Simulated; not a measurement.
The system is LuN.

```
CELL_PARAMETERS angstrom
0.00000 2.38300 2.38300
2.38300 0.00000 2.38300
2.38300 2.38300 0.00000
ATOMIC_POSITIONS crystal
Lu 0.00000 0.00000 0.00000
N 0.50000 0.50000 0.50000
```

| Property | Result |
| --- | --- |
| Program | unnamed code |
| Task | relaxation of cell and atoms |
| Functional | HF |
| Potentials or basis | built-in PAW |
| Cutoff | 420 eV (not typed: the program's choice for these potentials) |
| k mesh | 5 × 5 × 5 |
| Occupations | fermi-dirac, width 0.05 eV |
| Spin | no spin polarisation |

At the start: volume 13.53 Å³/atom.

Q: Where does the relaxation end?

A: It ends after 8 steps and the volume is 14.38 Å³/atom (+6.3 %); space group Fm-3m (No. 225, to 0.05 Å).

The path:
```
step  energy change (eV)  largest force (eV/Å)  volume (Å³)
   1              0.0000                0.0000        27.06
   2              0.0013                0.0000        30.47
   3             -0.0570                0.0000        28.88
   4             -0.0578                0.0000        28.72
   5             -0.0578                0.0000        28.73
   6             -0.0625                0.0000        28.73
   7             -0.0624                0.0000        28.76
   8             -0.0626                0.0000        28.76
```

Final structure:
```cif
data_structure
_symmetry_space_group_name_H-M 'P 1'
_symmetry_Int_Tables_number 1
_cell_length_a 3.4389
_cell_length_b 3.4389
_cell_length_c 3.4389
_cell_angle_alpha 60.000
_cell_angle_beta 60.000
_cell_angle_gamma 60.000
_cell_volume 28.76
loop_
_atom_site_label
_atom_site_type_symbol
_atom_site_fract_x
_atom_site_fract_y
_atom_site_fract_z
_atom_site_occupancy
Lu1 Lu 0.00000 0.00000 0.00000 1
N1 N 0.50000 0.50000 0.50000 1
```

Caveat: the k mesh is coarse (spacing up to 0.46 Å⁻¹), so the values aren't converged, least of all with exact exchange; the plane-wave basis is chosen anew once the cell has moved, so the energies of steps on either side of that aren't comparable; the pressure holds a Pulay correction of +0.4 GPa for the finite cutoff; the PAW data sets come from PBE, with cores solved anew for the run's functional, which leaves a small shift of forces and pressure.

Run time: the HF cell relaxation behind this (2 atoms in its input) took 1.9 min of wall time on one NVIDIA H100 GPU, with 2 threads of AMD EPYC 7R13 (Zen 3). The host was shared, so the time is rough. The program was a development build.
